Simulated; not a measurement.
ZrSeS:

```
Zr Se S
1.0
     3.75002    0.00000    0.00000
    -1.87501    3.24762    0.00000
     0.00000    0.00000    6.23482
Zr Se S
1 1 1
Direct
  0.00000 0.00000 0.01251
  0.66667 0.33333 0.75338
  0.33333 0.66667 0.23411
```

The cell comes from a database or a generator and needn't be the stable form of this composition.

Base run:

| Item | Value |
| --- | --- |
| Program | unnamed code |
| Functional | PBEsol |
| Potentials or basis | all-electron LAPW, scalar-relativistic |
| Cutoff | 213 eV |
| Density cutoff | 850 eV |
| Basis error allowed | 0.002 eV/atom |
| k mesh | 8 × 8 × 5 |
| Occupations | fermi-dirac, width 0.05 eV |
| Spin | no spin polarisation |
| Hubbard terms | Zr d U = 2 eV |

Its results: band gap on the k mesh 0.93 eV, indirect (least direct gap 1.52 eV); pressure -0.8 GPa; largest force 0.038 eV/Å.

After a change of settings the same cell gave: band gap on the k mesh 1.31 eV, indirect (least direct gap 1.92 eV); pressure 1.0 GPa; largest force 0.124 eV/Å. Which change was it?
A. hubbard terms from Zr d U = 2 eV to none
B. hubbard terms from Zr d U = 2 eV to Zr d U = 6 eV
C. hubbard terms from Zr d U = 2 eV to Zr d U = 4 eV

C.

Caveats: U is the effective U less J, on atomic orbitals that reach past the spheres; an odd mesh through Γ misses points on the zone boundary, where band edges often lie; this functional lacks dispersion, which binds the layers, so the pressure and a relaxed spacing across them are unreliable.

Not every run made on this cell is shown here.

Cost: 5 timed runs behind this (inputs of 3 atoms) took 18 to 29 s of wall time each (median 28 s), on 2 threads of Intel Xeon Platinum 8259CL (Skylake/Cascade Lake). Launch command: `dft run input.yaml --threads 2 --pin off --max-ram 8192MiB --backend cpu --events-out ev --progress --plain --runs-dir out`. The hosts were shared with other jobs. The program was a development build.
